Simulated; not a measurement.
## Pd vacancy in EuAs2Pd2

Level of theory: PBE, collinear spin, scalar-relativistic; plane waves to 420 eV (PAW set soft_2), k-mesh 4×4×2 shifted by half a step.

The relaxed host crystal (no gap at this level of theory):

```xyz
5
Lattice="5.6326 -2.1774 -0.0085 5.6326 2.1774 -0.0085 -1.6776 0.0000 4.0188" Properties=species:S:1:pos:R:3 pbc="T T T"
As    5.9440    0.0000    2.4961
As    3.6141    0.0000    1.5232
Eu   -0.0148    0.0000    0.0089
Pd    1.5435    0.0000    3.0184
Pd    8.0146    0.0000    1.0009
```

Supercell of 20 atoms, rows of the matrix [[1,-1,-1],[-1,1,-1],[1,1,1]] times the cell vectors; Pd vacancy at (0.249, 0.249, 0.752) in fractions of the cell above. Atoms are relaxed at the host's cell, from a start shaken by 0.05 Å near the defect. The cell loses 1 of its 8 Pd, so this is a heavily defective crystal.

Problem. How does the lattice relax around the defect?

Solution. Distances from the empty Pd site (Å), by shell of the perfect crystal:

```
shell  perfect crystal  relaxed, charge 0
 4 As             2.55               2.47
```

```
charge  moment of the cell (μB)  gap of the cell on the mesh (eV)
     0                    27.06                              0.00
```

At charge 0 the unpaired electrons sit on atoms with moments (μB): 4 Eu of 6.71.

Formation energy of the neutral defect: 0.71 eV, taking atoms from and to the elements' standard states (no corrections for gases), so it belongs to those chemical potentials alone.

Relaxed cell at charge 0:

```
EuAs2Pd2 V_Pd charge 0
1.0
     1.6776   -4.3548   -4.0188
     1.6776    4.3548   -4.0188
     9.5877    0.0000    4.0017
As Eu Pd
8 4 7
Direct
  0.4993 0.5007 0.6182
  0.9957 0.9971 0.6179
  0.0070 0.4898 0.1237
  0.4891 0.0078 0.1240
  0.4886 0.4894 0.3735
  0.0069 0.0079 0.3731
  0.9955 0.5011 0.8790
  0.4990 0.9976 0.8792
  0.9975 0.9986 0.0038
  0.4978 0.4992 0.0036
  0.4975 0.9987 0.4937
  0.9973 0.4994 0.4940
  0.7483 0.7487 0.2489
  0.7476 0.2487 0.7487
  0.2477 0.7492 0.7486
  0.7471 0.7495 0.7487
  0.2471 0.2491 0.7486
  0.2481 0.7485 0.2489
  0.7484 0.2491 0.2490
```

Caveats: 4f shell without a U, which puts 4f levels too near the Fermi level; open f or d shells may hold a state above the lowest; small supercell, so energies and levels can be off by tenths of an eV; one random start near the defect, so other minima are possible.

Wall time of the runs, where recorded: PBE single point (20 atoms), 44 s; PBE cell relaxation (5 atoms), 4.1 min; PBE relaxation (19 atoms), 7.7 min. They ran on 8 threads of Arm Neoverse V1. Launch command: `dft run input.yaml --threads 8 --pin off --max-ram 14336MiB --backend cpu --events-out ev --progress --plain --runs-dir out`. Each time covers all that its run computed. The machines were shared, and the program was a development build.
